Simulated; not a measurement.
Density of states of TeWS (P3m1, a = 3.352 Å, b = 3.352 Å, c = 23.793 Å, α = 90.00°, β = 90.00°, γ = 120.00°), in states per eV and primitive cell, averaged over bins of 0.5 eV. Level of theory: DFT r2SCAN, scalar-relativistic, plane waves, PAW.

Settings: cutoff 500 eV, Γ-centred mesh 12×12×2 on the computed 6-atom cell, Gaussian smearing of 0.10 eV; no spin polarisation.

The cell is relaxed at this level. The states (both spins) are summed by tetrahedra on a 18×18×3 mesh at the self-consistent density. Energies are bin centres; the table starts no lower than −8 eV and ends at 6 eV, or lower where the solved bands end.

The gap is 0.08 eV at this level, with the zero inside it.

```tsv
E − E_F (eV)	total	W 5d	Te 5p	S 3p	W 6s
-7.30	1.30	0.25	0.01	0.81	0.14
-6.80	3.18	0.84	0.25	1.70	0.24
-6.30	2.04	0.54	0.62	0.66	0.11
-5.80	5.05	1.03	1.26	2.08	0.26
-5.30	4.50	1.17	1.41	1.47	0.12
-4.80	4.14	1.22	0.68	2.05	0.04
-4.30	4.98	1.39	1.22	1.96	0.12
-3.80	4.76	1.43	1.55	1.47	0.07
-3.30	3.85	1.00	1.50	1.14	0.02
-2.80	3.98	0.90	0.93	1.93	0.02
-2.30	5.07	1.64	1.95	1.19	0.03
-1.80	4.93	2.86	1.30	0.48	0.04
-1.30	3.43	2.04	1.08	0.14	0.02
-0.80	1.88	1.15	0.58	0.08	0.00
-0.30	2.91	1.36	1.36	0.01	0.07
0.20	0.23	0.20	0.00	0.01	0.01
0.70	0.58	0.49	0.00	0.06	0.02
1.20	4.52	3.00	0.28	0.96	0.07
1.70	6.41	3.82	0.60	1.45	0.10
2.20	3.36	1.98	0.53	0.48	0.05
2.70	6.81	3.90	1.35	0.84	0.09
3.20	3.53	1.70	0.80	0.67	0.03
```

The columns after the total are the main Löwdin projections on the occupied valence shells of the potentials; 4 others are left out. The rest of the total lies in those, in shells that are empty in the free atom, which aren't projected, and between the atoms.

Spin-orbit coupling is left out, which matters for the bands of heavy elements. The cell holds layers, and where no dispersion correction was added their binding is poorly described.

Whether TeWS exists in this form wasn't checked.

Time and hardware: 4 timed runs behind this needed 10 s to 5.4 min of wall time each, on 1 to 10 threads of Intel Xeon Platinum 8259CL (Skylake/Cascade Lake), where recorded. Of these: r2SCAN single point, 5.4 min on one thread. Some hosts were shared, so the times are rough. The program was a development build.
